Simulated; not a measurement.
A plane-wave DFT run (scalar-relativistic PAW potentials unless the input names others): input and command.

```yaml
crystal:
  lattice:
    - [4.3768096916, 0.0, 0.0]
    - [0.0, 4.3768096916, 0.0]
    - [0.0, 0.0, 4.3768096916]
  atoms:
    - { symbol: Zr, position: [0.0, 0.5, 0.5] }
    - { symbol: Zr, position: [0.5, 0.0, 0.5] }
    - { symbol: Zr, position: [0.5, 0.5, 0.0] }
    - { symbol: Al, position: [0.0, 0.0, 0.0] }
kpoints:
  mp_grid: { grid: [10, 10, 10] }
hamiltonian:
  xc: r2scan
  pseudopotentials: { kind: paw, source: jth }
scf:
  occupations: { method: fermi_dirac, width: 0.025 }
output:
  forces: true
  eigenvalues: true
  stress: true
```

```bash
dft run input.yaml --threads 1 --pin off --max-ram 2560MiB --backend cpu --events-out ev --progress --plain --runs-dir out
```

Abridged log:
```
Warning: <dir> the checks of this Zr dataset prove no rule for summing its radial tables, as where they were carried onto another mesh than they were made on, and Gregory's rule is taken, under which a leading mesh point left out moves its sums only by what lay on the interval it spanned. ...
Warning: <dir> the checks of this Al dataset prove no rule for summing its radial tables, as where they were carried onto another mesh than they were made on, and Gregory's rule is taken, under which a leading mesh point left out moves its sums only by what lay on the interval it spanned. ...
Basis set: ecut = 990 eV, 6031 PW (Γ), exchange–correlation on 180×180×180 points (64 copies of the dense FFT grid, shifted against one another)
Bands: 24, of which v1, the nominal top of the filled ones, is band 20 counted from 1 (19 counted from 0)
Symmetry: 48 space group operations
k-points: 56 of 1000
SCF iter   1: F=—  HF=-13115.516643 eV  |F-HF|=—  |Δ(HF+E_count)|=         —  Δρ=5.49e-2  dr2=3.84e0  dr2_τ=4.66e-2  ethr=3.10e-3  ⟨swp⟩=6.1  Hψ=7118  notcnv=0
SCF iter   2: F=—  HF=-13114.892850 eV  |F-HF|=—  |Δ(HF+E_count)|=   6.24e-1  Δρ=3.33e-2  dr2=1.33e0  dr2_τ=1.77e-2  ethr=3.10e-3  ⟨swp⟩=2.9  Hψ=3050  notcnv=0  defer=4
SCF iter   3: F=—  HF=-13114.651619 eV  |F-HF|=—  |Δ(HF+E_count)|=   2.41e-1  Δρ=6.85e-3  dr2=3.28e-2  dr2_τ=2.40e-3  ethr=3.10e-3  ⟨swp⟩=2.8  Hψ=2563  notcnv=0  defer=4
SCF iter   4: F=—  HF=-13114.662692 eV  |F-HF|=—  |Δ(HF+E_count)|=   1.11e-2  Δρ=1.58e-3  dr2=2.54e-3  dr2_τ=6.41e-5  ethr=8.42e-5  ⟨swp⟩=3.1  Hψ=3024  notcnv=0  defer=6
SCF iter   5: F=—  HF=-13114.662900 eV  |F-HF|=—  |Δ(HF+E_count)|=   2.07e-4  Δρ=2.65e-4  dr2=4.66e-5  dr2_τ=4.05e-6  ethr=6.50e-6  ⟨swp⟩=3.0  Hψ=2668  notcnv=0  defer=6
SCF iter   6: F=—  HF=-13114.662831 eV  |F-HF|=—  |Δ(HF+E_count)|=   6.87e-5  Δρ=5.74e-5  dr2=4.62e-6  dr2_τ=2.37e-7  ethr=1.20e-7  ⟨swp⟩=2.1  Hψ=1791  notcnv=0  defer=6
SCF iter   7: F=-13114.662831 eV  HF=-13114.662831 eV  |F-HF|=5.31e-8  |Δ(HF+E_count)|=   2.29e-7  Δρ=1.15e-5  dr2=6.40e-8  dr2_τ=5.93e-9  ethr=2.56e-10  ⟨swp⟩=6.0  Hψ=7813  notcnv=0
SCF 1 converged in 7 iterations: F = -13114.662831 eV  dr2 = 6.40e-8
SCF converged after 7 iterations
Free energy (F): -13114.662831 eV
Harris-Foulkes:  -13114.662831 eV  (|F-HF|=5.31e-8)
Internal energy: -13114.658113 eV  (E = F + TS)
E sigma→0 (E₀):  -13114.660472 eV
Entropy (-TS):   -0.004718 eV (-1.179 meV/atom)
Fermi energy:    12.965579 eV
--- Forces (eV/Å), atoms counted from 1 ---
  atom   1  Zr     0.00000000     0.00000000     0.00000000
  atom   2  Zr     0.00000000     0.00000000     0.00000000
  atom   3  Zr     0.00000000     0.00000000     0.00000000
  atom   4  Al     0.00000000     0.00000000     0.00000000
--- Stress (GPa, compression-positive) ---
       -0.034545       0.000000       0.000000
        0.000000      -0.034545       0.000000
        0.000000       0.000000      -0.034545
  P = ⅓ Tr σ = -0.0345 GPa (-0.345 kbar)
```

Apart from outputs and empty bands, the input differs from a reference run on usual settings in scf.occupations.method: "gaussian" → "fermi_dirac"; scf.occupations.width: 0.1 → 0.025; hamiltonian.pseudopotentials: not typed → {"kind": "paw", "source": "jth"}; basis.ecutwfc: 500 → not typed. The reference, at the same geometry, gave pressure -0.02 GPa, largest force 0.000 eV/Å, no gap on the mesh. This run converged in 7 SCF iterations with a total energy on another zero, pressure -0.03 GPa, largest force 0.000 eV/Å, no gap on the mesh.

The run took 27 s on 1 thread of AMD EPYC 7R43 64-Core Processor (Zen 3), with other jobs on the host, peak memory 0.97 GiB.